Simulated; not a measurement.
Crystal: HfPbO3.

```
Pb Hf O
1.0
     4.15548    0.00000    0.00000
     0.00000    4.15548    0.00000
     0.00000    0.00000    4.15548
Pb Hf O
1 1 3
Direct
  0.00000 0.00000 0.00000
  0.50000 0.50000 0.50000
  0.50000 0.50000 0.00000
  0.50000 0.00000 0.50000
  0.00000 0.50000 0.50000
```

The cell comes from a database or a generator and needn't be the stable form of this composition.

Base run:

* Program: an electronic-structure code
* Functional: PBEsol
* Potentials or basis: built-in PAW
* Cutoff: 420 eV (not typed: the program's choice for these potentials)
* k mesh: 7 × 7 × 7
* Occupations: fermi-dirac, width 0.05 eV
* Spin: no spin polarisation
* Hubbard terms: Hf d U = 2 eV

Its results: band gap on the k mesh 2.59 eV, indirect (least direct gap 2.72 eV); pressure -3.3 GPa.

Question: After a change of settings the same cell gave: band gap on the k mesh 2.53 eV, indirect (least direct gap 2.68 eV); pressure -0.6 GPa. Which change was it?
A. hubbard terms from Hf d U = 2 eV to none; hubbard projectors from ortho-atomic (the default) to none
B. hubbard terms from Hf d U = 2 eV to Hf d U = 6 eV
C. hubbard terms from Hf d U = 2 eV to Hf d U = 8 eV

Answer: B.

Caveats: odd divisions of the mesh miss points on the zone boundary, where band edges often lie, so the gap on the mesh can be too wide; spin-orbit coupling is left out, which as a rule narrows the gap of such compounds by several tenths of an eV; the PAW data sets come from PBE, with cores solved anew for the run's functional, which leaves a small shift of forces and pressure.

Timing: 8 timed runs behind this (inputs of 5 atoms) needed 5.6 to 7.6 s of wall time each (median 7.3 s), on 2 threads of Arm Neoverse V2. Launch command: `dft run input.yaml --threads 2 --pin off --max-ram 5632MiB --backend cpu --events-out ev --progress --plain --runs-dir out`. The hosts were shared, and the program was a development build.
